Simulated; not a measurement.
# Sensitivity of the gradients in VBiO4 to the input

Cell: a structure deposited in the COD, ions relaxed with PBE at fixed cell.

Space group I4_1/amd:1 (No. 141); a = 7.3030, c = 6.5840 Å.

```
site  Wyckoff  site symmetry       x       y       z
   V       4b           -4m2  0.0000  0.0000  0.5000
  Bi       4a           -4m2  0.0000  0.5000  0.2500
   O      16h            .m.  0.5000  0.3183  0.8325
```

One atom of each set is listed; the run and its k-mesh use a cell of 12 atoms with edges of 6.12, 6.12, 6.12 Å.

Reference run. Computed with an electronic-structure code: DFT, PBE, plane waves and PAW, scalar-relativistic, 420 eV cutoff, Γ-centred 4×4×4 k-points, Fermi–Dirac smearing 0.02 eV.

Task: The input is changed as follows: `scf.eigensolver.kind`: not typed → davidson; `basis.ecutwfc`: not typed → 18.4 Ry. What happens to V_zz (10²¹ V/m²) and η?

Result: 

| site | V_zz reference | η reference | V_zz changed | η changed |
| --- | --- | --- | --- | --- |
| V | -3.16 | 0.00 | -2.68 | 0.00 |
| Bi | 13.85 | 0.00 | 13.53 | 0.00 |
| O | -3.45 | 0.59 | -3.14 | 0.63 |

The largest change of V_zz is on V, from -3.16 to -2.68. In per cent, |V_zz| changes by -15 on V, -2 on Bi, -9 on O (all sites that start above 0.5). At these positions, which the reference run relaxed to, the changed run has forces up to 0.6 eV/Å, so its atoms aren't at their own equilibrium. New warnings: cutoff below recommended. In the changed run the cutoff of 250 eV lies below the one recommended for these PAW files, so its values aren't converged ones.

On the reference run: Spin–orbit coupling is left out, which by the program's warning shifts gradients at and beside heavy atoms such as Bi by some per cent, and by up to a factor of two.

Of two timed runs behind this (inputs of 12 atoms), the shorter took 12 s of wall time and the longer 40 s, on one thread of Intel Xeon at 2.7 GHz. Launch command: `dft run input.yaml --threads 1 --pin off --max-ram 3072MiB --backend cpu --events-out ev --progress --plain --runs-dir out`. The hosts were shared, so the times are rough. The program was a development build.
